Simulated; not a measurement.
A first try at an all-electron LAPW single point of Li, space group Fm-3m, using the DFT code, driven from Python.

Script `li_lapw.py`:
```python
'''Li with all its electrons on LAPW.'''

import dft as az


def main() -> None:
    cell = (
        az.Lattice.fcc(4.404)
        .space_group(225)
        .atom('Li', (0.0, 0.0, 0.0))
        .primitive()
    )

    setup = cell.calculation()
    setup = setup.functional('PBEsol')
    setup = setup.kpoints(spacing=0.26)
    setup = setup.occupations('Fermi-Dirac', width=0.05)
    setup = setup.scf(max_iterations=4)
    setup = setup.pseudopotentials('all_electron', lapw=True)
    outcome = setup.run()
    rep = outcome.report

    print('%-22s %14.5f eV' % ('F = E - TS', rep['free_energy_ev']))
    print('%-22s %14.5f eV' % ('E', rep['internal_energy_ev']))
    print('%-22s %14.5f eV' % ('Harris-Foulkes', rep['harris_foulkes_ev']))
    print('%-22s %14.5f eV' % ('Fermi level', rep['fermi_energy_ev']))

    print(len(rep['kpoints_frac']), 'irreducible k-points (fractions, weight)')
    for k, weight in list(zip(rep['kpoints_frac'], rep['kweights']))[:8]:
        print('  {:8.4f} {:8.4f} {:8.4f}'.format(*k), f'{weight:10.6f}')

    errors = rep['lapw_basis_errors']
    print(f'estimated basis error {1000 * errors["total_ev_per_atom"]:.3f} meV/atom, target {1000 * errors["basis_error_target_ev_per_atom"]:.3f}')
    for sphere in errors['spheres']:
        print(f'  {sphere["species"]:2s} muffin-tin radius {sphere["muffin_tin_radius_ang"]:.3f} A, core shells {sphere["core_shells"]}')


if __name__ == '__main__':
    main()
```

Output of `python li_lapw.py`:
```text
Traceback (most recent call last):
  File "li_lapw.py", line 39, in <module>
    main()
    ~~~~^^
  File "li_lapw.py", line 20, in main
    outcome = setup.run()
  ...
dft.NonConvergedError: did not converge after 4 iterations: delta_e = inf (threshold 1.00e-4), under the density mixer `msr1`, which `scf.mixing.algorithm: auto` chose by the deck's other keys (type `scf.mixing.algorithm: msr1` to keep it); raise `scf.max_iter`, which need not help a stalled SCF, or adjust the mixing (`scf.mixing`) or, under a smearing, its width (`scf.occupations.width`, in either direction: another width is another result); this SCF holds its density and magnetisation to the symmetry operations that it keeps, and cannot end on a state that breaks one of them: if the state sought breaks one, re-run with `crystal.symmetry.detect: false`, without `crystal.symmetry.time_reversal: true`, on a non-collinear deck whose state breaks time reversal, with `crystal.symmetry.time_reversal: false` beside it (there exact exchange or a DFT+U term alone can polarise the run; a magnetic state wants starting moments), where the deck allows it (that run may end on another state, and need not converge either) — the other mixer that `auto` picks from is left to try (`scf.mixing.algorithm: broyden`); it can need more iterations, either can converge an SCF that the other leaves [...]
```
(Library frames cut from the traceback.)

Why does it end like this?

The fault: the SCF is allowed too few iterations. Mended:

```diff
--- before
+++ after
@@ -17,3 +17,2 @@
     setup = setup.occupations('Fermi-Dirac', width=0.05)
-    setup = setup.scf(max_iterations=4)
     setup = setup.pseudopotentials('all_electron', lapw=True)
```

With that change:

```console
$ python li_lapw.py
F = E - TS                 -202.99993 eV
E                          -202.99537 eV
Harris-Foulkes             -202.99993 eV
Fermi level                   0.69034 eV
47 irreducible k-points (fractions, weight)
    0.0000   0.0000   0.0000   0.001000
    0.0000   0.0000   0.1000   0.008000
    0.0000   0.0000   0.2000   0.008000
    0.0000   0.0000   0.3000   0.008000
    0.0000   0.0000   0.4000   0.008000
    0.0000   0.0000  -0.5000   0.004000
    0.0000   0.1000   0.1000   0.006000
    0.0000   0.1000   0.2000   0.024000
estimated basis error 0.081 meV/atom, target 0.250
  Li muffin-tin radius 1.557 A, core shells 0
```

Reading the output:
- All-electron totals depend on functional, relativistic treatment and basis; only differences at equal settings carry meaning.
- The mesh is modest for a metal, so energies can be off by several to tens of meV an atom and pressures by half a GPa or more; differences at equal mesh fare better.
- The zero of the levels is a convention of the potentials, so an absolute Fermi energy is no work function.
- This isn't the structure that Li takes at ambient conditions.
- Run time: 1.2 s on 1 thread of Arm Neoverse V1, with other jobs on the host, peak memory 0.24 GiB.

(Lines on the test bed's own set-up are left out of the output.)
